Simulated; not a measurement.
**AlN: from supercell energies to defect levels (F interstitial)**

All numbers below come from an electronic-structure code, DFT PBE, scalar-relativistic, plane waves, PAW. (420 eV cutoff, 2×2×2 k-mesh, Gaussian smearing of 0.01 eV, collinear spin in charge 0 alone)

Host crystal, relaxed:

```yaml
crystal:
  lattice:
    - [3.13021, 0.00000, 0.00000]
    - [-1.56510, 2.71084, 0.00000]
    - [0.00000, 0.00000, 5.01804]
  atoms:
    - { symbol: Al, position: [0.66667, 0.33333, 0.49923] }
    - { symbol: Al, position: [0.33333, 0.66667, 0.99923] }
    - { symbol: N, position: [0.66667, 0.33333, 0.88077] }
    - { symbol: N, position: [0.33333, 0.66667, 0.38077] }
```

The F interstitial was set at (0.000, 0.000, 0.208) of the host cell, in a supercell of 16 sites (170 Å³), relaxed at fixed cell in each charge q. The host's Kohn–Sham gap is 4.03 eV and its static dielectric constant 8.8 (mean). For each charge: the supercell's free energy over the neutral one with q electrons exchanged at the valence band top, F(q) − F(0) + qE_v; the image-charge term; and the term that aligns the potential far from the defect with the host's.

| q | F(q) − F(0) + qE_v (eV) | image charge (eV) | alignment (eV) |
| --- | --- | --- | --- |
| 0 | 0.000 | 0.000 | 0.000 |
| -1 | 0.458 | 0.416 | -0.654 |

Task: Add the terms and find the levels between neighbouring charges, ε(q/q′) = [A(q′) − A(q)]/(q − q′), with and without the two corrections.

Result: A(q): 0.000 eV for 0, 0.221 eV for -1.
```
 level corrected (eV over E_v) uncorrected (eV)
(0/-1)                     0.22              0.46
```

As a check, a point charge in a simple cubic cell of this volume has q²αe²/(2εL) = 0.418 q² eV (e² = 14.40 eV Å, α = 2.837, L = 5.54 Å); the shape of the real cell and the anisotropy of ε can change it somewhat. The term grows as q², so it pushes donor levels down and acceptor levels up. The program doubts the alignment for q = -1, so levels beside it are uncertain by about that term.

Task: Which of these charges is lowest with the Fermi level at the valence band top, at mid-gap and at the conduction band bottom?

Result: The line A(q) + qE_F that lies lowest gives the charge: 0 at E_F = 0.00 eV, -1 at E_F = 2.02 eV, -1 at E_F = 4.03 eV. In charge 0 the cell has partly filled levels, from a carrier spread over the host's bands, a defect level that the small cell broadens into a band, or a degenerate defect level that the symmetric start can't split, so the levels beside it are doubtful. Charges beyond those computed could lie lower near the band edges.

Task: The neutral defect forms at 1.50 eV with atoms taken from and returned to the elements. What are the formation energies at those three Fermi levels, and what share of sites would hold the defect at 1200 K with E_F at mid-gap, if the host still stood at that temperature?

Result: E_f = E_f(0) + A(q) + qE_F = 1.50, -0.29, -2.31 eV. With E_f this low the dilute formula fails: the defect would form in large numbers and pin the Fermi level, or these chemical potentials lie outside the host's range of stability. This is the F-rich limit; a poorer supply of F, or a competing compound of it, raises E_f. The small cell and the narrow Kohn–Sham gap leave errors of tenths of an eV or more.

Cost: 3 runs of about 0.85 core-minutes in all, on Arm Neoverse V1 (shared hosts).